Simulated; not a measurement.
Below is a relaxed structure of AlGaP₂. It was relaxed at this level from a Materials Project cell.

Computed with DFT PBE, scalar-relativistic, plane waves, PAW. Cutoff 420 eV, Γ-centred mesh, Gaussian smearing, no spin polarisation.

```cif
data_structure
_symmetry_space_group_name_H-M 'P 1'
_symmetry_Int_Tables_number 1
_cell_length_a 3.8961
_cell_length_b 3.8961
_cell_length_c 5.5020
_cell_angle_alpha 90.000
_cell_angle_beta 90.000
_cell_angle_gamma 90.000
_cell_volume 83.52
loop_
_atom_site_label
_atom_site_type_symbol
_atom_site_fract_x
_atom_site_fract_y
_atom_site_fract_z
_atom_site_occupancy
Al1 Al 0.50000 0.50000 0.50000 1
Ga1 Ga 0.00000 0.00000 0.00000 1
P1 P 0.00000 0.50000 0.25116 1
P2 P 0.50000 0.00000 0.74884 1
```

Energies over the elements count from the elements' standard structures at the same level, with no fitted energy shifts. The references include black phosphorus.

(1) What space group does it have?

(2) What is its formation energy per atom?

(3) Is it a metal?

## Answers

(1) P-4m2 (No. 115), with Al and Ga ordered on zinc blende sites. Conventional cell: a = 3.896 Å, c = 5.502 Å. Around Al lie 4 P at 2.38 Å; Ga has 4 P at 2.39 Å; around P lie 2 Al at 2.38 Å and 2 Ga at 2.39 Å.

(2) −0.530 eV/atom. Whether it is stable depends on the other phases of the system, which aren't compared here.

(3) No, the gap on the 8×8×6 mesh is 1.67 eV.

The last run used an 8×8×6 mesh (in the run's order of axes) for its 4-atom cell and Gaussian smearing of 0.02 eV. Kohn–Sham gaps at this level usually fall short of measured ones. The reference form of P is held partly by dispersion forces, which this level lacks. Symmetry constrained the relaxation, so the result can be a saddle point.

Wall-clock times with 4 atoms in the input, where recorded: PBE single point, 2.4 s; PBE cell relaxation, 60 s. They ran on one thread of Intel Xeon Platinum 8488C (Sapphire Rapids). Launch command: `dft run input.yaml --threads 1 --pin off --max-ram 2560MiB --backend cpu --events-out ev --progress --plain --runs-dir out`. The times give a sense of scale, and aren't a controlled comparison. The hosts were shared, so the times are rough. The program was a development build.
